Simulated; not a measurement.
## Calculated ²⁷Al NMR of the central transition for TiAl₂O₅

Cell: a Materials Project structure (computed, not necessarily an observed phase), taken as it stands.

```cif
data_TiAl2O5
_symmetry_space_group_name_H-M 'P2_1'
_symmetry_Int_Tables_number 4
_cell_length_a 3.6599
_cell_length_b 9.6273
_cell_length_c 5.1020
_cell_angle_alpha 90.000
_cell_angle_beta 110.957
_cell_angle_gamma 90.000
loop_
_atom_site_label
_atom_site_type_symbol
_atom_site_symmetry_multiplicity
_atom_site_Wyckoff_symbol
_atom_site_fract_x
_atom_site_fract_y
_atom_site_fract_z
Ti Ti 2 a 0.1259 0.0621 0.2548
Al3 Al 2 a 0.1427 0.4314 0.2842
Al4 Al 2 a 0.1914 0.7546 0.3794
O7 O 2 a 0.0606 0.6124 0.1168
O8 O 2 a 0.0440 0.8805 0.0881
O9 O 2 a 0.2451 0.2545 0.4923
O10 O 2 a 0.3179 0.5791 0.6334
O11 O 2 a 0.3075 0.9253 0.6156
```

One atom of each set is listed.

All values are calculated (DFT, PBE, plane waves and PAW, scalar-relativistic, 420 eV cutoff, Γ-centred 6×2×4 k-points, Fermi–Dirac smearing 0.02 eV), not measured.

²⁷Al has I = 5/2 and Q = 146.6 mb (Pyykkö 2018); at 28.2 T its Larmor frequency is ν₀ = 313.1 MHz. Only the quadrupole interaction is simulated: positions count from each site's isotropic chemical shift, and J coupling is left out, as are shift anisotropy and dipolar coupling, which fast spinning averages.

Problem. Give C_Q, η, the quadrupolar product P_Q = |C_Q|(1 + η²/3)^½, the second-order isotropic shift and the breadth of the pattern (fast magic-angle spinning) for each Al site.

Solution. 

```
site         first shell  C_Q (MHz)     η  P_Q (MHz)  δ_QIS (ppm)  breadth (kHz)
 Al3  6 O at 1.84–2.19 Å       4.58  0.65       4.89        -1.46           1.06
 Al4  6 O at 1.84–2.08 Å      -1.99  0.63       2.12       -0.275          0.199
```

δ_QIS = −(ν_Q²/30ν₀²)[I(I+1) − 3/4](1 + η²/3) × 10⁶ ppm with ν_Q = 3|C_Q|/[2I(2I−1)]; it falls as 1/B₀² in ppm, and the breadth as 1/B₀ in kHz.

Time and hardware: the run behind this (16 atoms in its input) needed 52 s of wall time on one thread of Arm Neoverse V1. Command: `dft run input.yaml --threads 1 --pin off --max-ram 2560MiB --backend cpu --events-out ev --progress --plain --runs-dir out`. The host was shared, so the time is rough. The program was a development build.
